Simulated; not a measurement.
Crystal: MoPt3.

```
Pt Mo
1.0
     2.79287    0.00000    0.00000
     0.00000    4.56468    0.00000
     0.00000    0.00000    4.89781
Pt Mo
3 1
Direct
  0.00000 0.50000 0.84710
  0.50000 0.00000 0.65647
  0.50000 0.50000 0.33798
  0.00000 0.00000 0.15846
```

The cell comes from a database or a generator and needn't be the stable form of this composition.

Base run:

```yaml
Program: an electronic-structure code
Functional: PBEsol
Potentials_or_basis: all-electron LAPW, scalar-relativistic
Cutoff: 253 eV (chosen from the basis error)
Basis_error_allowed: 0.002 eV/atom
k_mesh: 9 × 6 × 6
Occupations: fermi-dirac, width 0.05 eV
Spin: no spin polarisation
```

Its results: pressure -10.8 GPa; largest force 0.060 eV/Å.

Question: The run is repeated on the same cell with these changes: functional from PBEsol to LDA. What comes out?

Answer: Pressure -15.7 GPa; largest force 0.057 eV/Å.

LDA binds more tightly than PBEsol, so the same cell stands under less pressure.

Wall times with 4 atoms in the input: PBEsol band structure, 4.3 min; LDA band structure, 4.3 min. They ran on 2 threads of Arm Neoverse V2. The times give a sense of scale, and aren't a controlled comparison. The hosts were shared with other jobs. The program was a development build.
